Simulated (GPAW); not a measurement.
A run of GPAW 26.7.0 is set up as follows.

The input run.py:

```python
from ase import Atoms
from ase.dft.bandgap import bandgap
from ase.io import write
from ase.units import GPa
from gpaw import GPAW, PW, setup_paths

setup_paths.insert(0, '.')

atoms = Atoms(['Ti', 'O'],
              cell=[[3.031, 0.0, 0.0],
                    [-1.5155, 2.6249229989, 0.0],
                    [0.0, 0.0, 3.2377]],
              scaled_positions=[[0.6666666667, 0.3333333333, 0.0],
                                [0.0, 0.0, 0.5]],
              pbc=True)

calc = GPAW(mode=PW(800),
            xc='PBEsol',
            kpts={'size': (10, 10, 8), 'gamma': True},
            occupations={'name': 'methfessel-paxton', 'order': 0, 'width': 0.02},
            nbands=19,
            convergence={'density': 1e-05, 'energy': 1e-05},
            maxiter=150,
            txt='gpaw.txt')
atoms.calc = calc
energy = atoms.get_potential_energy()
forces = atoms.get_forces()
stress = atoms.get_stress()
calc.write('gs.gpw')
write('result.traj', atoms)
print(f'Energy: {energy:.6f} eV')
print('Forces (eV/A):')
print(forces.round(4))
print('Stress (GPa):', (stress / GPa).round(3))
print('Fermi level:', round(calc.get_fermi_level(), 4), 'eV')
print(f'Gap: {bandgap(calc)[0]:.4f} eV, direct: {bandgap(calc, direct=True)[0]:.4f} eV')
```

Potentials or basis: PAW data sets generated in the run's folder for this functional, pw.

Launch:

```console
$ gpaw-setup -f PBEsol O Ti
$ OMP_NUM_THREADS=1 python run.py
```

**Question.** Predict the band gap on the k mesh.

**Answer.** 0.02 eV, direct.

**Question.** Predict the pressure.

**Answer.** -40.3 GPa.

Stress tensor (GPa, compression positive):
```
-33.68   0.00   0.00
  0.00 -33.68   0.00
  0.00   0.00 -53.51
```

Caveat: the pressure on the cell as given is tens of GPa. A k mesh can miss the band edges.

Time and hardware: the PBEsol single point behind this (2 atoms in its input) needed 31 s (wall time) on one thread of Arm Neoverse V1. The host was shared with other jobs, which can slow a run.
